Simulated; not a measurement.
Theory: DFT PBE, scalar-relativistic, plane waves, PAW. All cells share a 420 eV cutoff and Γ-centred k meshes spaced at most 0.3 Å⁻¹ (0.19 for metals, 2π included).

These are static lattice energies at zero pressure. Only the structures computed here compete, so a lower one can exist. For metals, differences of a few meV/atom aren't resolved. No run is spin-polarised.

5 distinct structures were compared, and 3 of them are shown here.

(1) Order these relaxed structures of RuN2 by energy, lowest first, with the energy over the lowest of them.
A.

```cif
data_structure
_symmetry_space_group_name_H-M 'Fd-3m:1'
_symmetry_Int_Tables_number 227
_cell_length_a 8.3566
_cell_length_b 8.3566
_cell_length_c 8.3566
_cell_angle_alpha 90.000
_cell_angle_beta 90.000
_cell_angle_gamma 90.000
_cell_volume 583.56
loop_
_atom_site_label
_atom_site_type_symbol
_atom_site_symmetry_multiplicity
_atom_site_Wyckoff_symbol
_atom_site_fract_x
_atom_site_fract_y
_atom_site_fract_z
_atom_site_occupancy
Ru1 Ru 8 a 0.25000 0.25000 0.25000 1
N1 N 16 c 0.62500 0.87500 0.37500 1
```

B.

```cif
data_structure
_symmetry_space_group_name_H-M 'Fm-3m'
_symmetry_Int_Tables_number 225
_cell_length_a 4.8397
_cell_length_b 4.8397
_cell_length_c 4.8397
_cell_angle_alpha 90.000
_cell_angle_beta 90.000
_cell_angle_gamma 90.000
_cell_volume 113.36
loop_
_atom_site_label
_atom_site_type_symbol
_atom_site_symmetry_multiplicity
_atom_site_Wyckoff_symbol
_atom_site_fract_x
_atom_site_fract_y
_atom_site_fract_z
_atom_site_occupancy
Ru1 Ru 4 a 0.00000 0.00000 0.00000 1
N1 N 8 c 0.25000 0.75000 0.75000 1
```

C.

```cif
data_structure
_symmetry_space_group_name_H-M 'Pnnm'
_symmetry_Int_Tables_number 58
_cell_length_a 4.0946
_cell_length_b 4.9081
_cell_length_c 2.7173
_cell_angle_alpha 90.000
_cell_angle_beta 90.000
_cell_angle_gamma 90.000
_cell_volume 54.61
loop_
_atom_site_label
_atom_site_type_symbol
_atom_site_symmetry_multiplicity
_atom_site_Wyckoff_symbol
_atom_site_fract_x
_atom_site_fract_y
_atom_site_fract_z
_atom_site_occupancy
Ru1 Ru 2 a 0.00000 0.00000 0.00000 1
N1 N 4 g 0.37827 0.90851 0.50000 1
```

Answers

(1) C (0 meV/atom), A (396 meV/atom), B (712 meV/atom).

Wall times, where recorded: PBE relaxation (2 atoms), 25 s on one thread; PBE cell relaxation (7 runs, 2 to 6 atoms), 22 s to 11 min each on 1 to 2 threads. They ran on Arm Neoverse V1 or Intel Xeon at 2.5 GHz (Skylake/Cascade Lake), where recorded. Launch command of the longest: `dft run input.yaml --threads 1 --pin off --max-ram 2560MiB --backend cpu --events-out ev --progress --plain --runs-dir out`. The times give a sense of scale, and aren't a controlled comparison. Some hosts were shared, and the program was a development build.
